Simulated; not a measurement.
# LiH2N: the cell at several levels of theory, part 2 of 2

Plane waves. Earlier steps stand in the parts before.

## Step 3: Relaxing with r2SCAN

The cell of step 2 is the starting point.

The input, input.yaml:

```yaml
crystal:
  lattice:
    - [-2.510465261, 2.510465261, 5.1942463786]
    - [2.510465261, -2.510465261, 5.1942463786]
    - [2.510465261, 2.510465261, -5.1942463786]
  atoms:
    - { symbol: Li, position: [0.25, 0.75, 0.5] }
    - { symbol: Li, position: [0.493047765, 0.993047765, 0.5] }
    - { symbol: Li, position: [0.006952235, 0.506952235, 0.5] }
    - { symbol: Li, position: [0.0, 0.0, 0.0] }
    - { symbol: H, position: [0.2113731344, 0.4646862879, 0.9242399574] }
    - { symbol: H, position: [0.712866823, 0.7886268656, 0.2533131535] }
    - { symbol: H, position: [0.5353137121, 0.4595536696, 0.7466868465] }
    - { symbol: H, position: [0.5404463304, 0.287133177, 0.0757600426] }
    - { symbol: H, position: [0.9238020423, 0.5817853814, 0.8871954155] }
    - { symbol: H, position: [0.6945899658, 0.0366066267, 0.1128045845] }
    - { symbol: H, position: [0.4182146186, 0.3054100342, 0.3420166609] }
    - { symbol: H, position: [0.9633933733, 0.0761979577, 0.6579833391] }
    - { symbol: "N", position: [0.6387104983, 0.1132215037, 0.9819508829] }
    - { symbol: "N", position: [0.3432403846, 0.3612895017, 0.4745110054] }
    - { symbol: "N", position: [0.8867784963, 0.8687293792, 0.5254889946] }
    - { symbol: "N", position: [0.1312706208, 0.6567596154, 0.0180491171] }
kpoints:
  mp_grid: { grid: [6, 6, 6] }
hamiltonian:
  xc: r2scan
scf:
  occupations: { method: fermi_dirac, width: 0.02 }
relax:
  f_tol: 0.005
  cell: {}
```

The log of the run:

```text
Engine: dft, x86_64-unknown-linux-gnu
Pseudopotentials: kind: paw
Pseudopotential: Li, paw, valence charge 3, recommended cutoff 500 eV (meta_gga), Li.paw
Pseudopotential: H, paw, valence charge 1, recommended cutoff 500 eV (meta_gga), H.paw
Pseudopotential: N, paw, valence charge 5, recommended cutoff 500 eV (meta_gga), N.paw
Functional definition: r2SCAN
  parameter k0 = 0.174
  parameter k1 = 0.065
  parameter a1 = 4.9479
  exchange = r2scan_x(k0 = k0, k1 = k1, a1 = a1)
  correlation = r2scan_c
Crystal: 16 atoms, lattice volume = 130.946 Å³
Basis set: ecut = 500 eV, 3323 PW (Γ), exchange–correlation on 192×192×192 points (64 copies of the dense FFT grid, shifted against one another)
Bands: 36, of which v1, the nominal top of the filled ones, is band 20 counted from 1 (19 counted from 0)
Symmetry: 4 space group operations
Space group: I-4 (ITA 82), of the structure as read, at distance tolerance 5.1e-5 Å
k-points: 36 of 216 (time reversal used)
Non-local potential: Li, projectors of the file, l = 0: 3, l = 1: 2, l = 2: 1
Non-local potential: H, projectors of the file, l = 0: 2, l = 1: 1
Non-local potential: N, projectors of the file, l = 0: 2, l = 1: 2, l = 2: 1
PAW form: soft (Blöchl's): semilocal exchange-correlation on the pseudo side does not see the compensation charge
PAW frozen core: N, regenerated for the run's functional (the file was generated under x = pbe(κ = 0.804, μ = 0.2195149727645171), c = pbe(β = 0.06672455060314922))
PAW one-centre angular grid: Li, 302 points (default); XC on 327 of its mesh's 2665 points in the sphere
PAW one-centre angular grid: H, 302 points (default); XC on 160 Gauss nodes
PAW one-centre angular grid: N, 302 points (default); XC on 160 Gauss nodes
Initial density: superposition of atomic densities (neutral atoms: chi_scale 0, normalization atom), corrected by the library's trained network
Initial wavefunctions: pseudopotential atomic-orbital guess
Functional: x = r2scan, c = r2scan; τ floored in thin density (d = 2e-4 eV/Å³)
SCF iter   1: F=—  HF=-2496.467700 eV  |F-HF|=—  |Δ(HF+E_count)|=         —  Δρ=4.36e-3  dr2=1.09e-2  dr2_τ=6.79e-1  ethr=1.77e-3  ⟨swp⟩=6.0  Hψ=6380  notcnv=0  defer=88
preconditioner: auto → Resta (q_TF=auto, 2.239 Å⁻¹)  ε∞=2.3  [insulator: Δε(μ)=3.649 eV  Ē_g=16.002 eV  σ=0.020 eV  W_gap=1.00  n_scr=30 (ndim 8)  ℏωp=18.4 eV  f_vac=0.014  D(μ)=0.00/eV (n_scr^D=0)  ε∞_Penn≈2.3]
SCF iter   2: F=—  HF=-2496.332965 eV  |F-HF|=—  |Δ(HF+E_count)|=   1.35e-1  Δρ=3.06e-3  dr2=5.05e-3  dr2_τ=3.21e-4  ethr=2.71e-5  ⟨swp⟩=3.0  Hψ=2690  notcnv=0  defer=383
SCF iter   3: F=—  HF=-2496.330081 eV  |F-HF|=—  |Δ(HF+E_count)|=   2.88e-3  Δρ=9.41e-4  dr2=7.26e-4  dr2_τ=1.35e-4  ethr=1.26e-5  ⟨swp⟩=3.0  Hψ=1674  notcnv=0  defer=131
automatic band count: iteration 3 solves 29 bands in place of 36: the levels show a gap, and the empty bands left out lie too high to hold charge; the band table lists the bands solved (type scf.n_extra_bands for more)
SCF iter   4: F=—  HF=-2496.330007 eV  |F-HF|=—  |Δ(HF+E_count)|=   7.38e-5  Δρ=3.50e-4  dr2=6.02e-5  dr2_τ=1.14e-5  ethr=1.82e-6  ⟨swp⟩=2.0  Hψ=1454  notcnv=0  defer=131
SCF iter   5: F=—  HF=-2496.330113 eV  |F-HF|=—  |Δ(HF+E_count)|=   1.06e-4  Δρ=1.45e-4  dr2=8.68e-6  dr2_τ=6.32e-7  ethr=1.51e-7  ⟨swp⟩=2.2  Hψ=1363  notcnv=0  defer=131
SCF iter   6: F=—  HF=-2496.330118 eV  |F-HF|=—  |Δ(HF+E_count)|=   4.57e-6  Δρ=1.04e-5  dr2=1.36e-7  dr2_τ=1.16e-8  ethr=2.17e-8  ⟨swp⟩=2.0  Hψ=1463  notcnv=0  defer=131
SCF iter   7: F=-2496.330118 eV  HF=-2496.330118 eV  |F-HF|=2.22e-9  |Δ(HF+E_count)|=   9.17e-8  Δρ=4.98e-6  dr2=1.21e-8  dr2_τ=7.79e-10  ethr=2.50e-10  ⟨swp⟩=4.1  Hψ=3106  notcnv=0
SCF 1 converged in 7 iterations: F = -2496.330118 eV  dr2 = 1.21e-8
relax step   1: F+E_penalty+E_count = -2496.33011794 eV  Δ(F+E_penalty+E_count) = +0.000e0 eV  max|allowed force component| = 2.620e-1 eV/Å  Δτ_max = 0.0000 Å  P = -2.137 GPa  Ω = 130.946 Å³  (7 SCF iters, dr2 threshold 1.00e-7 eV, accepted)
Crystal: 16 atoms, lattice volume = 127.411 Å³
Basis set: ecut = 500 eV, 3219 PW (Γ), exchange–correlation on 192×192×192 points (64 copies of the dense FFT grid, shifted against one another)
Initial density: handed on by an earlier stage of this run
Initial wavefunctions: those handed on with the density
iter 1 solved again at ethr=5.43e-5 eV; its pass at ethr=3.10e-3 eV (dr2=2.17e-2 eV) is discarded
SCF iter   1: F=—  HF=-2496.343515 eV  |F-HF|=—  |Δ(HF+E_count)|=         —  Δρ=4.75e-3  dr2=1.95e-2  dr2_τ=3.50e-2  ethr=5.43e-5  ⟨swp⟩=1.3  Hψ=4959  notcnv=0
automatic band count: iteration 1 solves 24 bands in place of 36: the levels show a gap, and the empty bands left out lie too high to hold charge; the band table lists the bands solved (type scf.n_extra_bands for more)
preconditioner: auto → Resta (q_TF=auto, 2.249 Å⁻¹)  ε∞=3.2  [insulator: Δε(μ)=3.853 eV  Ē_g=12.676 eV  σ=0.020 eV  W_gap=1.00  n_scr=30 (ndim 8)  ℏωp=18.6 eV  f_vac=0.005  D(μ)=0.00/eV (n_scr^D=0)  ε∞_Penn≈3.2]
SCF iter   2: F=—  HF=-2496.355006 eV  |F-HF|=—  |Δ(HF+E_count)|=   1.15e-2  Δρ=2.48e-3  dr2=4.16e-3  dr2_τ=5.80e-4  ethr=4.88e-5  ⟨swp⟩=3.0  Hψ=1648  notcnv=0
SCF iter   3: F=—  HF=-2496.356299 eV  |F-HF|=—  |Δ(HF+E_count)|=   1.29e-3  Δρ=7.11e-4  dr2=6.39e-4  dr2_τ=6.09e-5  ethr=1.04e-5  ⟨swp⟩=2.0  Hψ=1008  notcnv=0
SCF iter   4: F=—  HF=-2496.356516 eV  |F-HF|=—  |Δ(HF+E_count)|=   2.17e-4  Δρ=1.44e-4  dr2=3.19e-5  dr2_τ=1.29e-6  ethr=1.60e-6  ⟨swp⟩=2.0  Hψ=1362  notcnv=0
SCF iter   5: F=—  HF=-2496.356522 eV  |F-HF|=—  |Δ(HF+E_count)|=   6.62e-6  Δρ=4.96e-5  dr2=3.03e-6  dr2_τ=3.40e-7  ethr=7.96e-8  ⟨swp⟩=2.2  Hψ=1482  notcnv=0
SCF iter   6: F=-2496.356522 eV  HF=-2496.356522 eV  |F-HF|=5.89e-8  |Δ(HF+E_count)|=   5.21e-7  Δρ=1.24e-5  dr2=1.73e-7  dr2_τ=6.54e-9  ethr=4.00e-9  ⟨swp⟩=5.0  Hψ=2988  notcnv=0
SCF 2 converged in 6 iterations: F = -2496.356522 eV  dr2 = 1.73e-7
relax step   2: F+E_penalty+E_count = -2496.35652171 eV  Δ(F+E_penalty+E_count) = -2.640e-2 eV  max|allowed force component| = 8.733e-2 eV/Å  Δτ_max = 0.0217 Å  P = -0.885 GPa  Ω = 127.411 Å³  energy of the carried Pulay correction = +1.576e-3 eV  (6 SCF iters, dr2 threshold 1.60e-6 eV, accepted)
Crystal: 16 atoms, lattice volume = 125.110 Å³
Basis set: ecut = 500 eV, 3163 PW (Γ), exchange–correlation on 192×192×192 points (64 copies of the dense FFT grid, shifted against one another)
iter 1 solved again at ethr=3.75e-5 eV; its pass at ethr=3.10e-3 eV (dr2=1.50e-2 eV) is discarded
SCF iter   1: F=—  HF=-2496.361535 eV  |F-HF|=—  |Δ(HF+E_count)|=         —  Δρ=3.00e-3  dr2=1.44e-2  dr2_τ=1.11e-2  ethr=3.75e-5  ⟨swp⟩=1.0  Hψ=4974  notcnv=0
automatic band count: iteration 1 solves 24 bands in place of 36: the levels show a gap, and the empty bands left out lie too high to hold charge; the band table lists the bands solved (type scf.n_extra_bands for more)
preconditioner: auto → Resta (q_TF=auto, 2.256 Å⁻¹)  ε∞=3.2  [insulator: Δε(μ)=3.921 eV  Ē_g=12.753 eV  σ=0.020 eV  W_gap=1.00  n_scr=30 (ndim 8)  ℏωp=18.8 eV  f_vac=0.006  D(μ)=0.00/eV (n_scr^D=0)  ε∞_Penn≈3.2]
SCF iter   2: F=—  HF=-2496.362139 eV  |F-HF|=—  |Δ(HF+E_count)|=   6.03e-4  Δρ=1.43e-3  dr2=2.30e-3  dr2_τ=2.50e-4  ethr=3.60e-5  ⟨swp⟩=2.1  Hψ=1487  notcnv=0
SCF iter   3: F=—  HF=-2496.362133 eV  |F-HF|=—  |Δ(HF+E_count)|=   5.52e-6  Δρ=4.90e-4  dr2=3.73e-4  dr2_τ=3.23e-5  ethr=5.76e-6  ⟨swp⟩=3.0  Hψ=1461  notcnv=0
SCF iter   4: F=—  HF=-2496.362228 eV  |F-HF|=—  |Δ(HF+E_count)|=   9.51e-5  Δρ=1.09e-4  dr2=1.40e-5  dr2_τ=7.77e-7  ethr=9.32e-7  ⟨swp⟩=2.0  Hψ=1296  notcnv=0
SCF iter   5: F=-2496.362234 eV  HF=-2496.362234 eV  |F-HF|=2.69e-7  |Δ(HF+E_count)|=   5.68e-6  Δρ=2.90e-5  dr2=6.97e-7  dr2_τ=8.78e-8  ethr=4.00e-9  ⟨swp⟩=5.0  Hψ=3312  notcnv=0
SCF 3 converged in 5 iterations: F = -2496.362234 eV  dr2 = 6.97e-7
relax step   3: F+E_penalty+E_count = -2496.36223352 eV  Δ(F+E_penalty+E_count) = -5.712e-3 eV  max|allowed force component| = 1.986e-2 eV/Å  Δτ_max = 0.0114 Å  P = +0.216 GPa  Ω = 125.110 Å³  energy of the carried Pulay correction = +2.625e-3 eV  (5 SCF iters, dr2 threshold 1.60e-6 eV, accepted)
Crystal: 16 atoms, lattice volume = 125.143 Å³
iter 1 solved again at ethr=4.94e-6 eV; its pass at ethr=3.10e-3 eV (dr2=1.98e-3 eV) is discarded
SCF iter   1: F=—  HF=-2496.362267 eV  |F-HF|=—  |Δ(HF+E_count)|=         —  Δρ=1.63e-3  dr2=1.67e-3  dr2_τ=4.60e-3  ethr=4.94e-6  ⟨swp⟩=2.7  Hψ=4854  notcnv=0
automatic band count: iteration 1 solves 24 bands in place of 36: the levels show a gap, and the empty bands left out lie too high to hold charge; the band table lists the bands solved (type scf.n_extra_bands for more)
preconditioner: auto → Resta (q_TF=auto, 2.256 Å⁻¹)  ε∞=3.2  [insulator: Δε(μ)=3.874 eV  Ē_g=12.706 eV  σ=0.020 eV  W_gap=1.00  n_scr=30 (ndim 8)  ℏωp=18.8 eV  f_vac=0.010  D(μ)=0.00/eV (n_scr^D=0)  ε∞_Penn≈3.2]
SCF iter   2: F=—  HF=-2496.362809 eV  |F-HF|=—  |Δ(HF+E_count)|=   5.42e-4  Δρ=8.63e-4  dr2=4.08e-4  dr2_τ=2.66e-5  ethr=4.17e-6  ⟨swp⟩=2.0  Hψ=1439  notcnv=0
SCF iter   3: F=—  HF=-2496.362855 eV  |F-HF|=—  |Δ(HF+E_count)|=   4.58e-5  Δρ=1.71e-4  dr2=2.55e-5  dr2_τ=9.79e-6  ethr=1.02e-6  ⟨swp⟩=2.0  Hψ=1296  notcnv=0
SCF iter   4: F=—  HF=-2496.362945 eV  |F-HF|=—  |Δ(HF+E_count)|=   9.05e-5  Δρ=4.00e-5  dr2=1.81e-6  dr2_τ=5.43e-8  ethr=6.38e-8  ⟨swp⟩=2.0  Hψ=1437  notcnv=0
SCF iter   5: F=—  HF=-2496.362946 eV  |F-HF|=—  |Δ(HF+E_count)|=   4.47e-7  Δρ=2.26e-5  dr2=5.30e-7  dr2_τ=3.73e-8  ethr=4.52e-9  ⟨swp⟩=2.8  Hψ=1688  notcnv=0
SCF iter   6: F=-2496.362946 eV  HF=-2496.362946 eV  |F-HF|=2.21e-8  |Δ(HF+E_count)|=   2.19e-8  Δρ=8.60e-6  dr2=6.63e-8  dr2_τ=2.04e-9  ethr=3.00e-10  ⟨swp⟩=3.2  Hψ=3430  notcnv=0
SCF 4 converged in 6 iterations: F = -2496.362946 eV  dr2 = 6.63e-8
relax step   4: F+E_penalty+E_count = -2496.36294571 eV  Δ(F+E_penalty+E_count) = -7.122e-4 eV  max|allowed force component| = 3.822e-3 eV/Å  Δτ_max = 0.0089 Å  P = +0.018 GPa  Ω = 125.143 Å³  energy of the carried Pulay correction = +2.610e-3 eV  (6 SCF iters, dr2 threshold 1.20e-7 eV, accepted)
Initial wavefunctions: pseudopotential atomic-orbital guess (no wavefunctions were taken with the density)
iter 1 solved again at ethr=4.51e-8 eV; its pass at ethr=3.10e-3 eV (dr2=1.80e-5 eV) is discarded
SCF iter   1: F=—  HF=-2496.360379 eV  |F-HF|=—  |Δ(HF+E_count)|=         —  Δρ=8.83e-5  dr2=8.66e-7  dr2_τ=2.76e-6  ethr=4.51e-8  ⟨swp⟩=3.5  Hψ=10360  notcnv=0
preconditioner: auto → Resta (q_TF=auto, 2.256 Å⁻¹)  ε∞=2.3  [insulator: Δε(μ)=3.883 eV  Ē_g=16.287 eV  σ=0.020 eV  W_gap=1.00  n_scr=30 (ndim 8)  ℏωp=18.8 eV  f_vac=0.010  D(μ)=0.00/eV (n_scr^D=0)  ε∞_Penn≈2.3]
SCF iter   2: F=—  HF=-2496.360500 eV  |F-HF|=—  |Δ(HF+E_count)|=   1.21e-4  Δρ=4.60e-5  dr2=2.31e-7  dr2_τ=3.67e-7  ethr=2.16e-9  ⟨swp⟩=2.0  Hψ=1872  notcnv=0
SCF iter   3: F=—  HF=-2496.360502 eV  |F-HF|=—  |Δ(HF+E_count)|=   1.53e-6  Δρ=1.75e-6  dr2=2.27e-9  dr2_τ=6.81e-10  ethr=5.78e-10  ⟨swp⟩=2.0  Hψ=1872  notcnv=0
SCF iter   4: F=—  HF=-2496.360502 eV  |F-HF|=—  |Δ(HF+E_count)|=   2.22e-9  Δρ=6.34e-7  dr2=1.89e-10  dr2_τ=5.55e-11  ethr=1.00e-12  ⟨swp⟩=5.8  Hψ=4411  notcnv=0
SCF iter   5: F=-2496.360502 eV  HF=-2496.360502 eV  |F-HF|=1.82e-11  |Δ(HF+E_count)|=  7.19e-10  Δρ=1.63e-7  dr2=2.22e-11  dr2_τ=3.27e-12  ethr=1.00e-12  ⟨swp⟩=4.0  Hψ=3447  notcnv=0
SCF 5 converged in 5 iterations: F = -2496.360502 eV  dr2 = 2.22e-11
relax step   5: F+E_penalty+E_count = -2496.36050185 eV  Δ(F+E_penalty+E_count) = +2.444e-3 eV  max|allowed force component| = 3.849e-3 eV/Å  Δτ_max = 0.0000 Å  P = +0.012 GPa  Ω = 125.143 Å³  stress off target by 2.09e-2 GPa  SCF on the basis re-selected at this cell (its energy is not comparable with the rows above)  (5 SCF iters)
basis re-selected at this cell: Δ(F+E_penalty+E_count) = +2.444e-3 eV, ΔP = -0.006 GPa vs the last step (what re-selecting the basis moved, of the pressure what is left beyond the Pulay correction that the steps carried, after the strain that the cell walked since its last selection, with what the two solves' SCF thresholds leave and, on support functions, any second-order correction that the steps lacked; it is no measure of the basis error at this ecutwfc). This SCF's stress stands 2.09e-2 GPa from its target on what of the cell is left free (relax.cell.stress_tol is 5.00e-2 GPa) and its largest allowed force component is 3.85e-3 eV/Å (relax.f_tol is 5.00e-3 eV/Å): within both
SCF converged after 5 iterations
Free energy (F): -2496.360502 eV
Harris-Foulkes:  -2496.360502 eV  (|F-HF|=1.82e-11)
Internal energy: -2496.360502 eV  (E = F + TS)
E sigma→0 (E₀):  -2496.360502 eV
Fermi energy:    2.541783 eV
--- Per-component energies (eV) ---
  E_band       = -524.968937
  E_kinetic    = 734.714626
  E_local      = -1852.628514  (includes V_loc(G=0)·N_el)
  E_nonlocal   = 61.991314
  E_hartree    = 578.864823
  E_xc         = -356.543763
  E_vxc        = -508.651070  (∫ρ·V_xc dr)
  E_paw        = -608.572421  (= ΣΔE_a)
  E_vpaw       = -149.674858  (= ΣTr[D̂ρ^β])
  E_aug_tail   = -0.004052  (compensation charges beyond the density's cutoff)
  E_vtau       = 31.554046  (kinetic-family band-sum trace: ∫τ·v_τ [+ j·A + Jᵃ·Aᵃ] dr)
  E_ewald      = -1054.064257
  E_core_change = -0.118258  (= ΣΔE_core)
  E_smearing   = -0.000000  (= −TS)
  E_closure    = 0.000000  (closes the sum)
  Σ components = -2496.360502   (vs F -2496.360502, Δ=0.00e0)
--- Forces (eV/Å), atoms counted from 1 ---
  atom   1  Li     0.00000000    -0.00000000    -0.00000000
  atom   2  Li    -0.00000000     0.00000000     0.00068191
  atom   3  Li     0.00000000     0.00000000    -0.00068191
  atom   4  Li     0.00000000     0.00000000    -0.00000000
  atom   5  H      0.00052202    -0.00104130     0.00330205
  atom   6  H      0.00104130     0.00052202    -0.00330205
  atom   7  H     -0.00104130    -0.00052202    -0.00330205
  atom   8  H     -0.00052202     0.00104130     0.00330205
  atom   9  H      0.00384922    -0.00115995     0.00268588
  atom  10  H     -0.00384922     0.00115995     0.00268588
  atom  11  H     -0.00115995    -0.00384922    -0.00268588
  atom  12  H      0.00115995     0.00384922    -0.00268588
  atom  13  N      0.00350975    -0.00004975     0.00044995
  atom  14  N      0.00004975     0.00350975    -0.00044995
  atom  15  N     -0.00004975    -0.00350975    -0.00044995
  atom  16  N     -0.00350975     0.00004975     0.00044995
  max |Σ_I F_I| component: 2.08e-17 eV/Å
--- Stress (GPa, compression-positive) ---
        0.007302       0.000025       0.000000
       -0.000025       0.007302       0.000000
        0.000000       0.000000       0.020939
  P = ⅓ Tr σ = 0.0118 GPa (0.118 kbar)
--- Band table (eV; the first three rows and the last of 36) ---
  k-point 0: bands = ["-43.8181", "-43.7351", "-43.7268", "-43.5402", "-15.2952", "-14.6771", "-14.5705", "-14.5705", "-5.7197", "-5.5929", "-4.5806", "-4.5806", "-2.7955", "-1.8265", "-1.8265", "-1.6964", "-0.5759", "0.3553", "0.3875", "0.3875", "4.4610", "6.1756", "7.8360", "7.8360", "9.6379", "9.7360", "11.1651", "11.1651", "11.6745", "11.8640", "12.3778", "12.4916", "12.4916", "14.4781", "14.7897", "14.9305"]
  k-point 1: bands = ["-43.8179", "-43.7327", "-43.7273", "-43.5423", "-15.2167", "-14.6718", "-14.6349", "-14.5939", "-5.7663", "-5.3942", "-4.8536", "-4.5606", "-2.7241", "-2.0722", "-1.8660", "-1.5262", "-0.5002", "0.1280", "0.3200", "0.4482", "4.9959", "6.7555", "8.1719", "8.2129", "8.9781", "9.4748", "10.7626", "11.4153", "11.8465", "11.9759", "12.7066", "12.8694", "12.9507", "13.7311", "14.0451", "14.3473"]
  k-point 2: bands = ["-43.8176", "-43.7283", "-43.7277", "-43.5467", "-15.0293", "-14.7751", "-14.7031", "-14.6032", "-6.0054", "-5.4351", "-4.7466", "-4.5249", "-2.6613", "-2.2621", "-1.9620", "-1.4980", "-0.4928", "0.0919", "0.3569", "0.5271", "6.0858", "7.4416", "8.2050", "8.5151", "9.1367", "9.5583", "10.6690", "11.0490", "11.4600", "11.5693", "12.2334", "12.7111", "13.0604", "13.3517", "13.6660", "13.8650"]
  k-point 35: bands = ["-43.8174", "-43.7394", "-43.7233", "-43.5402", "-15.1305", "-14.8630", "-14.5758", "-14.5758", "-6.0697", "-5.1508", "-4.5269", "-4.5269", "-2.3904", "-2.1674", "-1.7614", "-1.7614", "-0.4021", "-0.1656", "0.4155", "0.4155", "5.6347", "6.3286", "6.3286", "6.7915", "8.9448", "9.5442", "10.5635", "11.3608", "12.5970", "12.5970", "13.1710", "13.3362", "14.0194", "14.0194", "14.5778", "14.7191"]
--- Relaxed structure (4 steps of the walk, 4 accepted, 1 SCFs on fresh bases) ---
  F+E_penalty+E_count = -2496.36050185 eV   max|allowed force component| = 3.849e-3 eV/Å   (the final SCF, on the basis selected at the relaxed cell)
  cell:  # Å, volume = 125.1429 Å³
    - [-2.4712066444982717, 2.4712066444982717, 5.123043815465425]
    - [2.4712066444982717, -2.4712066444982717, 5.123043815465425]
    - [2.4712066444982717, 2.4712066444982717, -5.123043815465425]
  atoms:
    - { symbol: Li, position: [0.2500000000000001, 0.75, 0.5] }
    - { symbol: Li, position: [0.49359018799303317, 0.9935901879930331, 0.5] }
    - { symbol: Li, position: [0.00640981200696702, 0.506409812006967, 0.5] }
    - { symbol: Li, position: [6.7036458019597756e-18, 1.4908740970419668e-17, -3.239047526354755e-20] }
    - { symbol: H, position: [0.20788777953632878, 0.45859673917176647, 0.9171081427582684] }
    - { symbol: H, position: [0.7092203632219398, 0.7921122204636714, 0.2507089596354376] }
    - { symbol: H, position: [0.5414032608282335, 0.45851140358650194, 0.7492910403645623] }
    - { symbol: H, position: [0.5414885964134981, 0.29077963677806046, 0.0828918572417315] }
    - { symbol: H, position: [0.9186822155088463, 0.5789343417539081, 0.8805688461178849] }
    - { symbol: H, position: [0.6983654956360233, 0.03811336939096149, 0.11943115388211517] }
    - { symbol: H, position: [0.42106565824609193, 0.30163450436397676, 0.3397478737549382] }
    - { symbol: H, position: [0.9618866306090386, 0.08131778449115375, 0.6602521262450618] }
    - { symbol: N, position: [0.6390582071452138, 0.11488381498444844, 0.985938413240411] }
    - { symbol: N, position: [0.3468802060951974, 0.36094179285478634, 0.4758256078392348] }
    - { symbol: N, position: [0.8851161850155518, 0.871054598255963, 0.5241743921607652] }
    - { symbol: N, position: [0.12894540174403735, 0.6531197939048026, 0.014061586759588851] }
```

Wall time 13 s (1 × NVIDIA H100 80GB HBM3 with 2 threads of AMD EPYC 7R13 (Zen 3), shared host); peak host memory 1.2 GiB.

Step by step:

```csv
step,energy change (meV/atom),largest force (eV/Å),pressure (GPa),volume (Å³/atom)
1,0.0,0.2620,-2.14,8.184
2,-1.7,0.0873,-0.89,7.963
3,-2.0,0.0199,0.22,7.819
4,-2.1,0.0038,0.02,7.821
5,-1.9,0.0038,0.01,7.821
```

Step 5 solves the same cell on a plane-wave basis chosen anew, so the energy can jump there without a move.

The table lists every geometry solved, with passes on a fresh basis, whose energies don't compare exactly with the rows above.

```
                       before   after   change
                a (Å)   5.021   4.942  -1.56 %
                c (Å)  10.388  10.246  -1.37 %
     volume (Å³/atom)   8.184   7.821  -4.43 %
shortest distance (Å)   1.026   1.018  -0.78 %
          space group     I-4     I-4     same
```

## Step 4: All levels compared

The summary covers parts 1 to 2.

| level | a (Å) | c (Å) | volume (Å³/atom) | space group | SCF geometries |
| --- | --- | --- | --- | --- | --- |
| PBE | 5.021 | 10.388 | 8.184 | I-4 | 7 |
| r2SCAN | 4.942 | 10.246 | 7.821 | I-4 | 5 |

From the start to the first minimum the volume moved by +5.4 %. r2SCAN gives the smallest cell and PBE the largest; they differ by 4.6 % in volume, a mean of 1.5 % in length.
